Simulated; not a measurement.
# Notes on SrClF

```
CELL_PARAMETERS angstrom
4.08465 0.00000 0.00000
0.00000 4.08465 0.00000
0.00000 0.00000 6.88834
ATOMIC_POSITIONS crystal
Sr 0.25000 0.25000 0.20150
Sr 0.75000 0.75000 0.79850
F 0.75000 0.25000 0.00000
F 0.25000 0.75000 0.00000
Cl 0.25000 0.25000 0.64290
Cl 0.75000 0.75000 0.35710
```

Level: r2SCAN, no spin polarisation; 500 eV; 6×6×4 Γ-centred mesh; fermi-dirac occupations (width 0.1 eV); the program, fixed geometry.

Is the cell too large or too small?

The pressure is 1.9 GPa (compression positive), so with the atoms held at these fractions the cell would first expand.

Where is the largest force?

The largest is on Cl5 (and as large on other atoms): 0.06 eV/Å, components (0.00, 0.00, 0.06). It makes 180° with the line to a nearest neighbour, Sr1 at 3.04 Å, pointing away from it.

What do density and ELF say about some of the short contacts?

Sr–F at 2.47 Å: least valence density 0.22 e/Å³ and ELF 0.06 there, a closed-shell (ionic or weak) contact. F–F at 2.89 Å: least valence density 0.07 e/Å³ and ELF 0.02 there, a closed-shell (ionic or weak) contact. Cl–Sr at 3.04 Å: least valence density 0.12 e/Å³ and ELF 0.06 there, a closed-shell (ionic or weak) contact. These are pseudo-fields; inside the PAW spheres they differ from the all-electron ones.

What is the band gap?

The gap is 6.47 eV, direct at the points sampled. A semilocal functional usually gives too small a gap.

Origin: a database entry at a rescaled volume.

Timing: the run behind this (6 atoms in its input) needed 55 s of wall time on one thread (processor not recorded). The program was a development build.
